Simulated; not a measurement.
**Sensitivity of the gradients in Li2Zn2W2O9 to the input**

Cell: a Materials Project structure (computed, not necessarily an observed phase), atoms as given.

Space group P-3c1 (No. 165); a = 5.2240, c = 14.4222 Å, γ = 120.00°.

```
site  Wyckoff  site symmetry       x       y       z
  Li       4d            3..  0.3333  0.6667  0.5186
  Zn       4d            3..  0.3333  0.6667  0.8071
   W       4c            3..  0.0000  0.0000  0.6412
 O13       6f            .2.  0.2817  0.0000  0.7500
 O19      12g              1  0.3308  0.3053  0.5880
```

One atom of each set is listed.

Reference run. Computed with an electronic-structure code: DFT, PBE, plane waves and PAW, scalar-relativistic, 420 eV cutoff, Γ-centred 5×5×2 k-points, Fermi–Dirac smearing 0.02 eV.

(1) The input is changed as follows: `total_charge`: not typed → -1; `hamiltonian.dispersion`: not typed → d3bj. What happens to V_zz (10²¹ V/m²) and η?

Answers

(1) 

```json
{"site": "Zn", "V_zz reference": "2.18", "η reference": "0.00", "V_zz changed": "2.28", "η changed": "0.00"}
{"site": "W", "V_zz reference": "20.9", "η reference": "0.00", "V_zz changed": "13.93", "η changed": "0.00"}
{"site": "O13", "V_zz reference": "-4.99", "η reference": "0.11", "V_zz changed": "-4.66", "η changed": "0.04"}
{"site": "O19", "V_zz reference": "1.70", "η reference": "0.88", "V_zz changed": "1.58", "η changed": "1.00"}
```

The largest change of V_zz is on W, from 20.9 to 13.93. In per cent, |V_zz| changes by +5 on Zn, -33 on W, -6 on O (all sites that start above 2). Sites with |V_zz| of 0.02 or less aren't listed. The dispersion term itself leaves the density as it is. The changed cell holds a charge of -1 on a uniform background, so it isn't the neutral crystal. It has an odd number of electrons and no spin polarisation, so the extra carrier is shared by both spins and spread out, where a real one carries spin and can localise. The gap no longer holds the Fermi energy in the changed run, so its gradients also hang on the k-mesh and the smearing. SCF iterations: 9 and 9.

On the reference run: At this cell the PBE pressure is -5 GPa, so with PBE the cell would shrink if it were relaxed. The entry's cell may itself be off. The largest force is 1.1 eV/Å, so the atoms aren't at the calculated equilibrium and relaxing them would move these values. Without spin–orbit coupling the gradients at and beside W can be off by some per cent, at some sites by more.

Of two timed runs behind this (inputs of 30 atoms), the shorter took 52 s of wall time and the longer 55 s, on one thread of Arm Neoverse V1. Launch command: `dft run input.yaml --threads 1 --pin off --max-ram 2560MiB --backend cpu --events-out ev --progress --plain --runs-dir out`. The hosts were shared, so the times are rough. The program was a development build.
